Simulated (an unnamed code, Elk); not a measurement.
**How settings move the results for CdAg**

```
Cd Ag
1.0
     3.33000    0.00000    0.00000
     0.00000    3.33000    0.00000
     0.00000    0.00000    3.33000
Cd Ag
1 1
Cartesian
  1.6650 1.6650 1.6650
  0.0000 0.0000 0.0000
```

Atoms are numbered in the order listed.

The cell is COD entry 9008796, as deposited and not checked against the literature; nothing was relaxed.

Sphere radii of the base run: Cd 2.51, Ag 2.51 bohr.

These are results of Elk 11.2.3 with local patches, DFT, PBE, all-electron APW+lo, Dirac cores, scalar-relativistic bands, not measurements.

The runs use a Γ-centred 10×10×10 k mesh, Fermi–Dirac smearing of 0.0272 eV, R·Kmax = 8 on the mean sphere radius, lmax = 10, no spin polarisation; the unnamed code's LAPW agrees with Elk's plain run of this crystal in finding no gap (where the two part, Elk's levels and gaps are left out). One setting is then changed at a time.

```tsv
rgkmax	free energy less the base's (meV/atom)	Cd1 1s below the Fermi level (eV)	charge in the sphere of Cd1 (e)	loops	basis size at Γ
8.0 (base)	0.0	26507.20	46.491	18	182
9	-69.4	26507.21	46.495	19	214
10	?	26507.21	46.496	19	286
5.5	?	26506.91	46.418	17	68
6.5	659	26507.12	46.466	17	116
8.5	-46.9	26507.20	46.494	19	206
```

Problem. Fill in "free energy less the base's (meV/atom)" for the row "5.5".

Solution. 2454.

Problem. Fill in "free energy less the base's (meV/atom)" for the row "10".

Solution. -84.8.

Wall-clock times with 2 atoms in the input: unnamed code, 44 s, on one thread of Arm Neoverse V2 (where recorded). The times give a sense of scale. Some hosts were shared with other jobs. The unnamed code was a development build.
